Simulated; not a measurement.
HgSe:

```
Hg Se
1.0
     0.00000    3.03900    3.03900
     3.03900    0.00000    3.03900
     3.03900    3.03900    0.00000
Hg Se
1 1
Direct
  0.00000 0.00000 0.00000
  0.75000 0.75000 0.75000
```

Base run:

| Item | Value |
| --- | --- |
| Program | unnamed code |
| Functional | LDA |
| Potentials or basis | all-electron LAPW, scalar-relativistic |
| Cutoff | 278 eV (chosen from the basis error) |
| Basis error allowed | 0.001 eV/atom |
| k mesh | 8 × 8 × 8 |
| Occupations | fermi-dirac, width 0.05 eV |
| Spin | no spin polarisation |

Its results: pressure -0.4 GPa.

Q: After a change of settings the same cell gave: pressure 6.2 GPa. Which change was it?
A. functional from LDA to r2SCAN
B. functional from LDA to PBEsol
C. functional from LDA to revPBE

A: C.

revPBE binds less tightly than LDA, so the same cell stands under more pressure.

Runs at the PBE level aren't shown here.

Time and hardware: 4 timed runs behind this (inputs of 2 atoms) needed 22 to 30 s of wall time each, on one thread of Intel Xeon Platinum 8488C (Sapphire Rapids). The hosts were shared, so the times are rough. The program was a development build.
